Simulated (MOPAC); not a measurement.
Settings test, MOPAC on CdI$_{2}$

Simulated with MOPAC 23.2.5. This is a test of settings. The cell began as a measured structure and was relaxed with r2SCAN+rVV10 in plane waves (unnamed code). All runs are without spin polarisation.

It is trigonal, P-3m1 (No. 164); a = 4.248 Å, c = 6.884 Å in the conventional setting, 35.87 Å³ an atom. Around Cd lie 6 I at 2.99 Å; around I lie 3 Cd at 2.99 Å.

The base run uses PM7 on a cluster of 54 atoms.

```
PM7 1SCF GRADIENTS AUX(PRECISION=6) THREADS=1
crystal as a cluster of 3x3x2 conventional cells

Cd 0.000000 1 0.000000 1 0.000000 1
I -0.000000 1 2.452790 1 1.718069 1
I 2.124178 1 1.226395 1 5.166346 1
Cd 0.000000 1 0.000000 1 6.884415 1
I -0.000000 1 2.452790 1 8.602485 1
I 2.124178 1 1.226395 1 12.050761 1
Cd -2.124178 1 3.679185 1 0.000000 1
I -2.124178 1 6.131975 1 1.718069 1
I 0.000000 1 4.905580 1 5.166346 1
Cd -2.124178 1 3.679185 1 6.884415 1
I -2.124178 1 6.131975 1 8.602485 1
I 0.000000 1 4.905580 1 12.050761 1
Cd -4.248357 1 7.358370 1 0.000000 1
I -4.248357 1 9.811160 1 1.718069 1
I -2.124178 1 8.584765 1 5.166346 1
Cd -4.248357 1 7.358370 1 6.884415 1
I -4.248357 1 9.811160 1 8.602485 1
I -2.124178 1 8.584765 1 12.050761 1
Cd 4.248357 1 0.000000 1 0.000000 1
I 4.248357 1 2.452790 1 1.718069 1
I 6.372535 1 1.226395 1 5.166346 1
Cd 4.248357 1 0.000000 1 6.884415 1
I 4.248357 1 2.452790 1 8.602485 1
[... 17 lines left out ...]
I 8.496714 1 2.452790 1 8.602485 1
I 10.620892 1 1.226395 1 12.050761 1
Cd 6.372535 1 3.679185 1 0.000000 1
I 6.372535 1 6.131975 1 1.718069 1
I 8.496714 1 4.905580 1 5.166346 1
Cd 6.372535 1 3.679185 1 6.884415 1
I 6.372535 1 6.131975 1 8.602485 1
I 8.496714 1 4.905580 1 12.050761 1
Cd 4.248357 1 7.358370 1 0.000000 1
I 4.248357 1 9.811160 1 1.718069 1
I 6.372535 1 8.584765 1 5.166346 1
Cd 4.248357 1 7.358370 1 6.884415 1
I 4.248357 1 9.811160 1 8.602485 1
I 6.372535 1 8.584765 1 12.050761 1
Tv 12.745071 1 0.000000 1 0.000000 1
Tv -6.372535 1 11.037555 1 0.000000 1
Tv 0.000000 1 0.000000 1 13.768830 1
```

Command: `mopac run.mop`. It took 6.7 s on 1 thread of Arm Neoverse V2, on a shared host, peak memory 0.047 GiB.

It converged with a gap of 6.25 eV. MOPAC's gap is a Hartree-Fock orbital gap, usually far wider than a measured one, and its energy is the heat of formation.

Each further run moved one setting: CUTOFP (reach of the lattice sums in Å); method (Hamiltonian); ITRY (limit on SCF cycles); cluster (size of the cluster in conventional cells). Changes are from the base run, which isn't itself converged in every setting; energies of another Hamiltonian, functional, basis or charge aren't compared.

```csv
setting,how it ended,gap change (eV),energy change (meV/atom),time (s)
CUTOFP = 40,converged,0.00,0.0,7.8
method = AM1,refused,–,–,0.04
CUTOFP = 10,converged,0.07,-6.2,4.3
method = RM1,refused,–,–,0.04
ITRY = 3 (poor on purpose),not converged,–,–,0.88
cluster = 1x1x1 (poor on purpose),refused,–,–,0.04
cluster = 4x4x3,converged,-0.05,-2.3,68
```

CUTOFP = 40 changes nothing that matters here. With method = AM1 nothing was computed: the Hamiltonian has no parameters for an element here. With method = RM1 nothing was computed: the Hamiltonian has no parameters for an element here. With ITRY = 3 the cycle ended unconverged. With cluster = 1x1x1 nothing was computed: the program stopped at its input check.

The end of the log, shortened, for method = AM1:

```
    NO.       ATOM           X           Y           Z
 DATA ARE NOT AVAILABLE FOR ELEMENT NO. 48
  I: (AM1): M.J.S. DEWAR AND E. G. ZOEBISCH, THEOCHEM, 180, 1 (1988).
          SOME ELEMENTS HAVE BEEN SPECIFIED FOR WHICH
          NO PARAMETERS ARE AVAILABLE.  CALCULATION STOPPED.
          Parameters for some elements are missing
           Empirical Formula: Cd18 I36  =    54 atoms
 *     Error and normal termination messages reported in this calculation     *
 * Parameters for some elements are missing                                   *
 * JOB ENDED NORMALLY                                                         *
 TOTAL JOB TIME:             0.00 SECONDS
 == MOPAC DONE ==
```

Spin-orbit coupling is left out, which matters wherever the heavy atoms make up the band edges.
